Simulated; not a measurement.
The system is PrTe.

```xyz
2
Lattice="3.9076 0.0000 0.0000 0.0000 3.9076 0.0000 0.0000 0.0000 3.9076" Properties=species:S:1:pos:R:3 pbc="T T T"
Pr    0.0000    0.0000    0.0000
Te    1.9538    1.9538    1.9538
```

The cell comes from a database or a generator and needn't be the stable form of this composition.

Below is the output of the program for this cell. Logs are shortened: lines on timing, memory, paths and dates and some standing lists are left out, and cuts for length are marked.

```text
Warning: where an SCF of this run starts from atoms to list the orders of its open shells, Pr (site 0, from 0) starts with 2.02 μB on its 4f shell, in the place of the 2.00 μB that the deck gives it: an open f shell starts with all that it can hold by Hund's first rule. To start from spheres of the given moment, type scf.initial_density.shell_occupations: []
Warning: RAYON_NUM_THREADS=2 ignored (pool sized by the plan → 2); use --threads N
band count auto-derived: 24 (N_el = 29.0; filled up to band 15; 20 by the electrons, moments and atoms)
Engine: dft, aarch64-unknown-linux-gnu
Pseudopotentials: kind: paw
Pseudopotential: Pr, paw, valence charge 13, recommended cutoff 420 eV (normal), Pr.paw
Pseudopotential: Te, paw, valence charge 16, recommended cutoff 420 eV (normal), Te.paw
Functional definition: PBE
  parameter kappa = 0.804
  parameter beta = 0.06672455060314922
  exchange = pbe_x(kappa = kappa, mu = beta*pi^2/3)
  correlation = pbe_c(beta = beta)
Crystal: 2 atoms, lattice volume = 59.665 Å³
Basis set: ecut = 420 eV, 1189 PW (Γ), exchange–correlation on 54×54×54 points (8 copies of the dense FFT grid, shifted against one another)
Bands: 24, of which v1, the nominal top of the filled ones, is band 15 counted from 1 (14 counted from 0)
Symmetry: 48 space group operations
Space group: Pm-3m (ITA 221), of the structure as read, at distance tolerance 3.9e-5 Å
Magnetic group: BNS 221.92 (UNI 1594), of the structure as read, at distance tolerance 3.9e-5 Å
k-points: 10 of 125
Non-local potential: Pr, projectors of the file, l = 0: 3, l = 1: 2, l = 2: 2, l = 3: 3
Non-local potential: Te, projectors of the file, l = 0: 2, l = 1: 2, l = 2: 2, l = 3: 2
PAW form: soft (Blöchl's): semilocal exchange-correlation on the pseudo side does not see the compensation charge
PAW one-centre angular grid: Pr, 590 points (default); XC on 64 Gauss nodes
PAW one-centre angular grid: Te, 590 points (default); XC on 64 Gauss nodes
Initial density: superposition of atomic densities (chi_scale 0.1, normalization cell, long waves kept (reshape's long-wave potential 0.00 eV rms))
Starting moments: Σ|m| = 2 μB on 1 of 2 sites
Initial wavefunctions: pseudopotential atomic-orbital guess
Functional: x = pbe(κ = 0.804, μ = 0.2195149727645171), c = pbe(β = 0.06672455060314922)
[... 59 lines left out ...]
Internal energy: -13917.152720 eV  (E = F + TS)
E sigma→0 (E₀):  -13917.185976 eV
Entropy (-TS):   -0.066512 eV (-33.256 meV/atom)
Fermi energy:    12.897556 eV
--- Per-component energies (eV) ---
  E_band       = -214.584625
  E_kinetic    = 520.827046
  E_local      = -1635.397662  (includes V_loc(G=0)·N_el)
  E_nonlocal   = -238.425999
  E_hartree    = 936.845264
  E_xc         = -346.468698
  E_vxc        = -347.884968  (∫ρ·V_xc dr)
  E_paw        = -10311.192972  (= ΣΔE_a)
  E_vpaw       = -387.393331  (= ΣTr[D̂ρ^β])
  E_aug_tail   = -0.000215  (compensation charges beyond the density's cutoff)
  E_ewald      = -2843.339483
  E_smearing   = -0.066512  (= −TS)
  E_closure    = -0.000000  (closes the sum)
  Σ components = -13917.219232   (vs F -13917.219232, Δ=0.00e0)
--- Forces (eV/Å), atoms counted from 1 ---
  atom   1  Pr     0.00000000     0.00000000    -0.00000000
  atom   2  Te    -0.00000000     0.00000000     0.00000000
  max |Σ_I F_I| component: 7.89e-30 eV/Å
--- Stress (GPa, compression-positive) ---
        0.031343       0.000000      -0.000000
        0.000000       0.031343      -0.000000
       -0.000000      -0.000000       0.031343
  P = ⅓ Tr σ = 0.0313 GPa (0.313 kbar)
--- Band table (eV; the first three rows and the last of 20) ---
  k-point 0 ↑: bands = ["-23.9684", "-23.9684", "-23.9684", "-23.9648", "-23.9648", "-23.3198", "-5.2282", "-5.2282", "-5.2282", "0.6932", "11.4121", "11.4121", "11.4121", "11.6068", "11.6068", "12.7581", "13.4078", "13.4078", "13.4078", "13.4223", "13.4223", "13.4223", "14.9278", "16.1731"]
  k-point 1 ↑: bands = ["-23.9689", "-23.9689", "-23.9683", "-23.9648", "-23.9628", "-23.3099", "-5.4283", "-5.2092", "-5.2092", "1.0418", "9.4499", "11.2291", "11.2291", "11.8210", "12.5171", "12.7413", "13.2000", "13.2000", "13.3614", "13.4445", "13.4445", "13.7874", "16.2913", "16.5302"]
  k-point 2 ↑: bands = ["-23.9698", "-23.9698", "-23.9682", "-23.9647", "-23.9595", "-23.2936", "-5.7247", "-5.1781", "-5.1781", "1.6835", "7.6559", "10.9064", "10.9064", "12.2932", "12.7153", "12.7864", "12.9977", "12.9977", "13.2043", "13.5024", "13.5024", "15.9317", "16.4958", "17.6718"]
  k-point 9 ↓: bands = ["-23.9869", "-23.9863", "-23.9863", "-23.9730", "-23.9730", "-22.0663", "-4.5323", "-4.5135", "-4.5135", "2.1588", "8.4895", "8.4895", "8.9340", "14.5148", "14.5294", "14.5294", "14.6804", "14.7495", "14.7495", "15.0070", "15.7393", "16.3549", "16.3549", "19.0001"]
--- Relaxed structure (2 steps of the walk, 2 accepted, 1 SCFs on fresh bases) ---
  F+E_penalty+E_count = -13917.21923224 eV   max|allowed force component| = 3.550e-30 eV/Å   (the final SCF, on the basis selected at the relaxed cell)
  cell:  # Å, volume = 59.2355 Å³
    - [3.8981683637247246, -2.8086478355647186e-35, -3.209883240645393e-35]
    - [-2.8086478355647186e-35, 3.8981683637247246, -1.6049416203226965e-35]
    - [-3.209883240645393e-35, -1.6049416203226965e-35, 3.8981683637247246]
  atoms:
    - { symbol: Pr, position: [5.221692013217436e-107, -1.5402242715187843e-36, 0.0] }
    - { symbol: Te, position: [0.5000000000000001, 0.5000000000000001, 0.5000000000000001] }
```

What input gives this log?

Relaxation of cell and atoms with PBE, collinear spin, ferromagnetic start. The files as run (others can give the same):

input.yaml
```yaml
crystal:
  lattice:
    - [3.907568, 0.0, 0.0]
    - [0.0, 3.907568, 0.0]
    - [0.0, 0.0, 3.907568]
  atoms:
    - { symbol: Pr, position: [0.0, 0.0, 0.0], spin: 2.0 }
    - { symbol: Te, position: [0.5, 0.5, 0.5] }
hamiltonian:
  xc: pbe
  pseudopotentials: { kind: paw }
magnetization:
  spin_polarized: true
kpoints:
  mp_grid: { grid: [5, 5, 5] }
scf:
  occupations: { method: fermi_dirac, width: 0.05 }
output:
  forces: true
  stress: true
  eigenvalues: true
relax:
  f_tol: 0.01
  max_steps: 40
  cell: { stress_tol: 0.05 }
```

Potentials or basis: built-in PAW.
Launch:
```console
$ dft run input.yaml --threads 2 --pin off --max-ram 5632MiB --backend cpu --events-out ev --progress --plain --runs-dir out
```

Caveat: the magnetic or orbital state may not be the lowest; the plane-wave basis is chosen anew once the cell has moved, so the energies of steps on either side of that aren't comparable; spin-orbit coupling is left out, which moves the levels of the heavy elements; without U or exact exchange the f levels are misplaced, which can close gaps and shift moments and volumes.

Time and hardware: the PBE cell relaxation behind this (2 atoms in its input) needed 4 s on 2 threads of Arm Neoverse V2, with a peak memory of 0.34 GiB. The host was shared, and the program was a development build.
